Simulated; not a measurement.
## SCF questions for Cr2O3

System: Cr2O3, a measured crystal structure (space group R-3c); the cell holds 10 atoms. Source: COD entry 9015000, which need not be the ambient phase.

```xyz
10
Lattice="2.4785 1.4310 4.5308 -2.4785 1.4310 4.5308 0.0000 -2.8619 4.5308" Properties=species:S:1:pos:R:3 pbc="T T T"
Cr    0.0000    0.0000   11.5196
Cr    0.0000    0.0000    8.8688
Cr    0.0000    0.0000    2.0727
Cr    0.0000    0.0000    4.7235
O    -0.9631   -1.4310    5.6635
O     1.7208   -0.1186    5.6635
O    -0.7577    1.5496    5.6635
O     0.9631    1.4310    7.9288
O    -1.7208    0.1186    7.9288
O     0.7577   -1.5496    7.9288
```

Numbers behind element symbols give the atom's place in this list.

These are results of an electronic-structure code, DFT, r2SCAN, PAW, plane waves, scalar-relativistic, not measurements.

- Plane-wave cutoff: 500 eV
- k-point mesh: 4×4×4 (Γ-centred)
- Occupations: Fermi–Dirac smearing, 0.05 eV
- Spin: collinear, starting moments Cr1 3.00, Cr2 -3.00, Cr3 -3.00, Cr4 3.00 μB

Site moments are integrals over atomic spheres and don't add up to the total.

The starting density is a sum of atomic densities. β is the mixing step of the charge; the magnetisation has a step of its own, which the program sets unless it is named.

A semilocal functional without U tends to delocalise d and f electrons, and can give a metal where the real compound is an insulator. Gaps of semilocal functionals run low against measured ones. Only one magnetic start was run, with no search, so the state need not be the lowest.

Default run: converged in 14 iterations, antiferromagnetic, site moments Cr1 2.36, Cr2 -2.36, Cr3 -2.36, Cr4 2.36 μB, total 0.00 μB per cell, a gap of 2.62 eV on the k-mesh. The search for lower states is off, and runs that name a mixer don't switch to direct minimisation.

Task: Change to Broyden, β 0.9, history 2, no preconditioner (limit 80 iterations). Does it converge, and to what?

Result: Converged in 15 iterations: the same free energy.

Task: Outcome with density-residual threshold 1e-11 eV?

Result: Converged in 18 iterations: the same free energy.

Task: What happens with Anderson, β 3.0, history 8 (limit 80 iterations)?

Result: Input refused. invalid value for `scf.mixing.beta`: must be finite and in (0, 1]; got 3

Task: Outcome with 0 bands beyond the filled ones (limit 80 iterations)?

Result: Input refused. inconsistent input (scf.n_extra_bands, scf.occupations.method): n_bands = 46 leaves no empty band above the 46 bands per channel that the deck's 92 electrons occupy, and the occupations search for the Fermi level (a smearing at a finite width, or tetrahedra): [...]

Task: Rank these settings by the iterations they needed, fewest first.
A. linear mixing, β 0.2, no preconditioner
B. Broyden, β 0.9, history 2, no preconditioner
C. Broyden, β 0.3, history 3, no preconditioner
D. Broyden, β 0.4, magnetisation mixing 0.1
E. default SCF settings

Result: C (13), E (14), B (15), D (18), A (54).

Command:
```sh
dft run input.yaml --threads 2 --pin off --max-ram 5120MiB --backend cpu --events-out ev --progress --plain --runs-dir out
```

Machine: 2 threads of Arm Neoverse V2, on a shared host.

Task: About how long does the default run take there, and how much memory does it need?

Result: 31 s, 0.67 GiB (14 iterations, 13 k-points after symmetry).
